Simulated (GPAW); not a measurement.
AlCo3:

```
CELL_PARAMETERS angstrom
3.57495 0.00000 0.00000
0.00000 3.57495 0.00000
0.00000 0.00000 3.57495
ATOMIC_POSITIONS crystal
Co 0.00000 0.50000 0.50000
Co 0.50000 0.00000 0.50000
Co 0.50000 0.50000 0.00000
Al 0.00000 0.00000 0.00000
```

The cell comes from a database or a generator and needn't be the stable form of this composition.

| Property | Result |
| --- | --- |
| Program | GPAW 26.7.0 |
| Task | relaxation of cell and atoms |
| Functional | PBEsol |
| Dispersion | D4 |
| Potentials or basis | PAW data sets generated in the run's folder for this functional |
| Cutoff | 600 eV |
| Basis | pw |
| k mesh | 6 × 6 × 6 |
| Occupations | fermi-dirac, width 0.05 eV |
| Spin | collinear spin, ferromagnetic start |
| Starting moments | [2.0, 2.0, 2.0, 0.0] μB |

At the start: pressure -10.3 GPa; volume 11.42 Å³/atom.

Task: How do energy, volume and symmetry change on relaxing?

Result: Over 4 steps the energy falls by 15.9 meV/atom and the volume is 10.84 Å³/atom (-5.1 %); space group Pm-3m (No. 221, to 0.05 Å); moment 3.69 μB per cell.

The path:
| step | energy change (eV) | largest force (eV/Å) | pressure (GPa) | volume (Å³) |
| --- | --- | --- | --- | --- |
| 1 | 0.0000 | 0.0000 | -10.30 | 45.69 |
| 2 | -0.0187 | 0.0000 | -8.93 | 45.33 |
| 3 | -0.0615 | 0.0000 | 0.79 | 43.18 |
| 4 | -0.0634 | 0.0000 | -0.02 | 43.34 |

Final structure:
```
Co Al
1.0
     3.51266    0.00000    0.00000
     0.00000    3.51266    0.00000
     0.00000    0.00000    3.51266
Co Al
3 1
Direct
  0.00000 0.50000 0.50000
  0.50000 0.00000 0.50000
  0.50000 0.50000 0.00000
  0.00000 0.00000 0.00000
```

Caveat: each step starts from the last one's moments, so a moment once lost doesn't come back; the real-space grid changes only in steps as the cell moves; pairwise dispersion overbinds metals, which lowers pressure and volume.

Timing: the PBEsol+D4 cell relaxation behind this (4 atoms in its input) took 3 min on one thread of Arm Neoverse V1. The host was shared with other jobs, which can slow a run.
